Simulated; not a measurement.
A plane-wave DFT run (scalar-relativistic PAW potentials unless the input names others): input and command.

```yaml
crystal:
  lattice:
    - [0.2996886073, 2.5473531623, 2.5473531623]
    - [2.5473531623, 0.2996886073, 2.5473531623]
    - [2.5473531623, 2.5473531623, 0.2996886073]
  atoms:
    - { symbol: B, position: [0.0, 0.0, 0.0] }
    - { symbol: As, position: [0.75, 0.75, 0.75] }
basis:
  ecutwfc: 420
kpoints:
  mp_grid: { grid: [12, 12, 12] }
hamiltonian:
  xc: lda
  hubbard: { sites: [{ species: B, l: p, u_eff: -5.0 }] }
scf:
  occupations: { method: gaussian, width: 0.05 }
  max_iter: 75
output:
  forces: true
  eigenvalues: true
  stress: true
```

```bash
dft run input.yaml --threads 1 --pin off --max-ram 2560MiB --backend cpu --events-out ev --progress --plain --runs-dir out
```

Abridged log:
```
Basis set: ecut = 420 eV, 515 PW (Γ)
Bands: 13, of which v1, the nominal top of the filled ones, is band 9 counted from 1 (8 counted from 0)
Symmetry: 6 space group operations
k-points: 189 of 1728 (time reversal used)
SCF iter   1: F=—  HF=-4929.327988 eV  |F-HF|=—  |Δ(HF+E_count)|=         —  Δρ=1.04e-1  dr2=4.06e0  ethr=3.10e-3  ⟨swp⟩=5.4  Hψ=13848  notcnv=0
SCF iter   2: F=—  HF=-4927.093177 eV  |F-HF|=—  |Δ(HF+E_count)|=    2.23e0  Δρ=5.09e-2  dr2=9.39e-1  ethr=3.10e-3  ⟨swp⟩=3.4  Hψ=6495  notcnv=0  defer=1
SCF iter   3: F=—  HF=-4926.743993 eV  |F-HF|=—  |Δ(HF+E_count)|=   3.49e-1  Δρ=1.37e-2  dr2=3.26e-2  ethr=3.10e-3  ⟨swp⟩=2.9  Hψ=4603  notcnv=0
SCF iter   4: F=—  HF=-4926.664479 eV  |F-HF|=—  |Δ(HF+E_count)|=   7.95e-2  Δρ=2.47e-3  dr2=1.61e-3  ethr=1.81e-4  ⟨swp⟩=3.0  Hψ=4981  notcnv=0
SCF iter   5: F=—  HF=-4926.661098 eV  |F-HF|=—  |Δ(HF+E_count)|=   3.38e-3  Δρ=4.02e-4  dr2=3.13e-5  ethr=8.96e-6  ⟨swp⟩=2.0  Hψ=4544  notcnv=0
SCF iter   6: F=—  HF=-4926.661068 eV  |F-HF|=—  |Δ(HF+E_count)|=   3.01e-5  Δρ=1.08e-4  dr2=2.18e-6  ethr=1.74e-7  ⟨swp⟩=2.2  Hψ=3125  notcnv=0
SCF iter   7: F=-4926.661067 eV  HF=-4926.661067 eV  |F-HF|=1.48e-8  |Δ(HF+E_count)|=   4.26e-7  Δρ=2.13e-5  dr2=7.85e-8  ethr=5.56e-10  ⟨swp⟩=3.6  Hψ=11512  notcnv=0
SCF 1 converged in 7 iterations: F = -4926.661067 eV  dr2 = 7.85e-8
SCF converged after 7 iterations
Free energy (F): -4926.661067 eV
Harris-Foulkes:  -4926.661067 eV  (|F-HF|=1.48e-8)
Internal energy: -4926.660913 eV  (E = F + TS)
E sigma→0 (E₀):  -4926.660990 eV
Entropy (-TS):   -0.000154 eV (-0.077 meV/atom)
Fermi energy:    10.937073 eV
--- Forces (eV/Å), atoms counted from 1 ---
  atom   1  B     -0.14082011    -0.14082011    -0.14082011
  atom   2  As     0.14086382     0.14086382     0.14086382
--- Stress (GPa, compression-positive) ---
        0.547854     -16.940752     -16.940752
      -16.940752       0.547854     -16.940752
      -16.940752     -16.940752       0.547854
  P = ⅓ Tr σ = 0.5479 GPa (5.479 kbar)
Occupation matrices written to <dir>
```

Q: Find the fault.

A: The fault is an enormous or negative U (hamiltonian.hubbard: not typed → {"sites": [{"species": "B", "l": "p", "u_eff": -5.0}]}, the first being the value of the sound run). Setting it back cures it. The run converged all the same, with an energy at zero smearing 1.8 eV/atom below the reference's (the Hamiltonian itself differs), pressure 0.55 GPa, largest force 0.244 eV/Å, no gap on the mesh, so convergence alone doesn't show that an input is right. A reference run from the same start on usual settings converged with pressure 2.25 GPa, largest force 0.268 eV/Å, no gap on the mesh.

Time: 8.6 s on 1 thread of Arm Neoverse V2, with other jobs on the host, peak memory 0.36 GiB.